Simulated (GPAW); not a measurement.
SnS2 (Berndtite-2T):

```
Sn S
1.0
     3.63900    0.00000    0.00000
    -1.81950    3.15147    0.00000
     0.00000    0.00000    5.86800
Sn S
1 2
Direct
  0.00000 0.00000 0.00000
  0.66667 0.33333 0.75000
  0.33333 0.66667 0.25000
```

| Quantity | Value |
| --- | --- |
| Program | GPAW 26.7.0 |
| Task | relaxation of cell and atoms |
| Functional | revPBE |
| Dispersion | D4 |
| Potentials or basis | the program's PAW data sets (release 1.2.1) made for this functional |
| Cutoff | 600 eV |
| Basis | pw |
| k mesh | 6 × 6 × 3 |
| Occupations | fermi-dirac, width 0.05 eV |
| Spin | no spin polarisation |

At the start: pressure 0.6 GPa; volume 22.43 Å³/atom.

Question: Where does the relaxation end?

Answer: Over 13 steps the energy falls by 4.6 meV/atom and the volume is 21.76 Å³/atom (-3.0 %); space group P-3m1 (No. 164, to 0.05 Å).

The path:
| step | energy change (eV) | largest force (eV/Å) | pressure (GPa) | volume (Å³) |
| --- | --- | --- | --- | --- |
| 1 | 0.0000 | 0.2359 | 0.55 | 67.30 |
| 2 | -0.0017 | 0.1862 | 0.30 | 67.37 |
| 3 | -0.0045 | 0.0283 | -0.48 | 67.55 |
| 4 | -0.0049 | 0.0118 | -0.54 | 67.51 |
| 5 | -0.0084 | 0.0957 | -0.79 | 66.83 |
| 6 | -0.0109 | 0.1317 | -0.62 | 65.96 |
| 7 | -0.0125 | 0.0923 | -0.13 | 65.23 |
| 8 | -0.0130 | 0.0317 | 0.18 | 65.08 |
| 9 | -0.0132 | 0.0054 | 0.24 | 65.12 |
| 10 | -0.0134 | 0.0132 | 0.25 | 65.17 |
| 11 | -0.0137 | 0.0223 | 0.16 | 65.24 |
| 12 | -0.0138 | 0.0123 | 0.05 | 65.27 |
| 13 | -0.0138 | 0.0026 | 0.00 | 65.27 |

Final structure:
```cif
data_structure
_symmetry_space_group_name_H-M 'P 1'
_symmetry_Int_Tables_number 1
_cell_length_a 3.6513
_cell_length_b 3.6513
_cell_length_c 5.6529
_cell_angle_alpha 90.000
_cell_angle_beta 90.000
_cell_angle_gamma 120.000
_cell_volume 65.27
loop_
_atom_site_label
_atom_site_type_symbol
_atom_site_fract_x
_atom_site_fract_y
_atom_site_fract_z
_atom_site_occupancy
Sn1 Sn 0.00000 0.00000 0.00000 1
S1 S 0.66667 0.33333 0.73908 1
S2 S 0.33333 0.66667 0.26092 1
```

Caveat: the real-space grid changes only in steps as the cell moves.

The revPBE+D4 cell relaxation behind this (3 atoms in its input) needed 4 min on one thread of Intel Xeon Platinum 8488C (Sapphire Rapids). The host was shared with other jobs.
